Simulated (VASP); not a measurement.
**Ti2AlC: core levels with PBEsol**

Crystal: Ti2AlC.

```xyz
32
Lattice="6.1149 0.0000 0.0000 -3.0574 5.2957 0.0000 0.0000 0.0000 13.6860" Properties=species:S:1:pos:R:3 pbc="T T T"
Ti    0.0000    1.7652    1.1498
Ti   -1.5287    4.4130    1.1498
Ti    3.0574    1.7652    1.1498
Ti    1.5287    4.4130    1.1498
Ti    1.5287    0.8826    7.9928
Ti    0.0000    3.5304    7.9928
Ti    4.5862    0.8826    7.9928
Ti    3.0574    3.5304    7.9928
Ti    1.5287    0.8826   12.5362
Ti    0.0000    3.5304   12.5362
Ti    4.5862    0.8826   12.5362
Ti    3.0574    3.5304   12.5362
Ti    0.0000    1.7652    5.6932
Ti   -1.5287    4.4130    5.6932
Ti    3.0574    1.7652    5.6932
Ti    1.5287    4.4130    5.6932
Al    0.0000    1.7652   10.2645
Al   -1.5287    4.4130   10.2645
Al    3.0574    1.7652   10.2645
Al    1.5287    4.4130   10.2645
Al    1.5287    0.8826    3.4215
Al    0.0000    3.5304    3.4215
Al    4.5862    0.8826    3.4215
Al    3.0574    3.5304    3.4215
C     0.0000    0.0000    0.0000
C    -1.5287    2.6478    0.0000
C     3.0574    0.0000    0.0000
C     1.5287    2.6478    0.0000
C     0.0000    0.0000    6.8430
C    -1.5287    2.6478    6.8430
C     3.0574    0.0000    6.8430
C     1.5287    2.6478    6.8430
```

The cell comes from a database or a generator and needn't be the stable form of this composition.

```
Program                : VASP 6.6.1
Task                   : core levels
Functional             : PBEsol
Potentials or basis    : VASP PAW PBE potentials, release 64 (Ti_sv, Al, C)
Cutoff                 : 520 eV
k mesh                 : 6 × 6 × 3
Occupations            : methfessel-paxton, width 0.1 eV
Spin                   : no spin polarisation
Further INCAR settings : ALGO = Normal; EDIFF = 1e-06; NELECT = 248.5
```

* Largest force: 0.943 eV/Å
* Band gap on the k mesh: none (metal or under the smearing width)

Forces in eV/Å, atoms in the order of the input:
```
Ti   0.000  0.000 -0.943
Ti  -0.013 -0.008 -0.284
Ti   0.000  0.015 -0.284
Ti   0.013 -0.008 -0.284
Ti   0.001 -0.001 -0.367
Ti   0.000  0.001 -0.367
Ti  -0.001 -0.001 -0.367
Ti   0.000  0.000 -0.373
Ti  -0.087  0.050  0.438
Ti   0.000 -0.100  0.438
Ti   0.087  0.050  0.438
Ti   0.000  0.000  0.419
Ti   0.000  0.000  0.360
Ti  -0.004 -0.002  0.357
Ti   0.000  0.005  0.357
Ti   0.004 -0.002  0.357
Al   0.000  0.000 -0.017
Al   0.006  0.004 -0.017
Al   0.000 -0.007 -0.017
Al  -0.006  0.004 -0.017
Al  -0.077  0.044 -0.117
Al   0.000 -0.089 -0.117
Al   0.077  0.044 -0.117
Al   0.000  0.000  0.049
C    0.000  0.247  0.160
C    0.214 -0.124  0.160
C    0.000  0.000 -0.019
C   -0.214 -0.124  0.160
C    0.000  0.002  0.006
C    0.002 -0.001  0.006
C    0.000  0.000 -0.006
C   -0.002 -0.001  0.006
```

Levels at points of the mesh, in eV from the Fermi level:
```csv
k point,band 121,band 122,band 123,band 124,band 125,band 126,band 127,band 128
"(0.00, 0.00, 0.00)",-0.73,-0.72,-0.72,-0.72,0.30,0.64,0.77,0.77
"(0.50, 0.00, 0.00)",-0.35,-0.34,-0.07,-0.06,0.11,0.12,0.13,0.16
```

Core levels (eV, on the scale of the bands):
```csv
atom,levels
1 Ti,"1s -4891.9, 2s -542.2, 2p -452.1"
2 Ti,"1s -4854.7, 2s -523.3, 2p -430.6"
3 Ti,"1s -4854.7, 2s -523.3, 2p -430.6"
4 Ti,"1s -4854.7, 2s -523.3, 2p -430.6"
5 Ti,"1s -4854.6, 2s -523.2, 2p -430.5"
6 Ti,"1s -4854.6, 2s -523.2, 2p -430.5"
```

Wall time 7.9 min on 8 MPI ranks on Intel(R) Xeon(R) 6975P-C (Granite Rapids), with other jobs on the host, peak memory 1.1 GiB a rank.

Caveat: the cell is charged against a uniform background, so pressure and absolute levels hang on convention; the PAW data sets were made with another functional, which shifts forces and pressure a little.
